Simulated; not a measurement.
SiO₂: pressure coefficient of the gap from its deformation potential

Method: DFT r2SCAN, scalar-relativistic, plane waves, PAW. Cutoff 500 eV, mesh 4×6×6 in the first runs.

The relaxed cell is Ama2 with a = 8.291 Å, b = 8.793 Å, c = 4.977 Å. An equation of state gives B0 = 25.2 GPa at V0 = 15.124 Å³/atom, and gaps on the k mesh of 6.503 eV at 14.667 Å³/atom, 6.407 eV at 15.121 Å³/atom, 6.317 eV at 15.574 Å³/atom.

**Question.** Predict dE_g/dP at zero pressure, and compare with cells relaxed under pressure.

**Answer.** A parabola in ln V through the three points has the slope a = dE_g/d ln V = -3.10 eV at V0. Since dP = −B d ln V, dE_g/dP = −a/B = 123.1 meV/GPa. Separate runs under pressure gave gaps (over the zone) of 6.137 eV at -2.02 GPa, 6.407 eV at 0.00 GPa, 6.630 eV at 2.02 GPa, a slope of 122.1 meV/GPa at zero. The two routes agree within 1.0 meV/GPa. Compression widens this gap. Pressure coefficients of semilocal functionals are as a rule better than their gaps.

This form isn't the usual stable structure of the compound.

Time and hardware: 15 of the runs behind this (inputs of 12 atoms) needed 53 s to 5.8 min of wall time each (median 2.5 min), on 2 threads of various AMD EPYC, Arm Neoverse and Intel Xeon processors. The hosts were shared with other jobs. The program was a development build.
